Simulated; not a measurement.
# InClO: what symmetry allows forces and stress to be

```
CELL_PARAMETERS angstrom
3.54801 0.00000 0.00000
0.00000 4.10001 0.00000
0.00000 0.00000 8.40577
ATOMIC_POSITIONS crystal
In 0.00000 0.00000 0.11849
In 0.50000 0.50000 0.88151
Cl 0.00000 0.50000 0.66711
Cl 0.60569 0.00000 0.33289
O 0.50000 0.00000 0.95547
O 0.00000 0.50000 0.04453
```

The calculation used an electronic-structure code, DFT PBEsol, scalar-relativistic, plane waves, PAW.

Settings: cutoff 420 eV, Γ-centred mesh 8×8×4 on the computed 6-atom cell, Gaussian smearing of 0.02 eV; no spin polarisation.

This distorted cell has space group Pm, with 2 operations.

Task: Without a calculation: in which directions can each atom feel a force?

Result: A force must be left unchanged by every operation that keeps its atom in place, so it lies in the space that those operations leave fixed. Atoms that the group maps onto each other feel forces of one size.
| atom | site symmetry | operations at the site | equivalent to atom | allowed force (Cartesian) |
| --- | --- | --- | --- | --- |
| In1 | m | 2 | 1 | in the plane normal to (0.00, 1.00, 0.00) |
| In2 | m | 2 | 2 | in the plane normal to (0.00, 1.00, 0.00) |
| Cl3 | m | 2 | 3 | in the plane normal to (0.00, 1.00, 0.00) |
| Cl4 | m | 2 | 4 | in the plane normal to (0.00, 1.00, 0.00) |
| O5 | m | 2 | 5 | in the plane normal to (0.00, 1.00, 0.00) |
| O6 | m | 2 | 6 | in the plane normal to (0.00, 1.00, 0.00) |

That leaves 12 independent force components of 18, tied by 2 conditions that the forces sum to zero, so 10 remain. A relaxation in this cell that keeps the symmetry moves the atoms in these directions alone.

Task: And the stress tensor?

Result: It must be invariant under the point group, which leaves 4 independent components: yz, xy vanish.

Task: Do the computed values obey this?

Result: Yes. Forces (eV/Å):
```
In1  1.199  0.000 -1.155
In2 -0.040  0.000  0.007
Cl3  0.017  0.000  0.068
Cl4 -1.201  0.000  1.095
O5  -0.147  0.000  0.175
O6   0.172  0.000 -0.190
```

Stress (GPa, compression positive, xx yy zz yz xz xy): 0.25 0.28 2.37 0.00 -2.45 0.00. The program imposes the same operations on density, forces and stress, so this confirms the analysis and is no independent test of the calculation.

The cell holds layers, and where no dispersion correction was added their binding is poorly described.

Time and hardware: the PBEsol single point behind this (6 atoms in its input) needed 54 s of wall time on one thread (processor not recorded). The program was a development build.
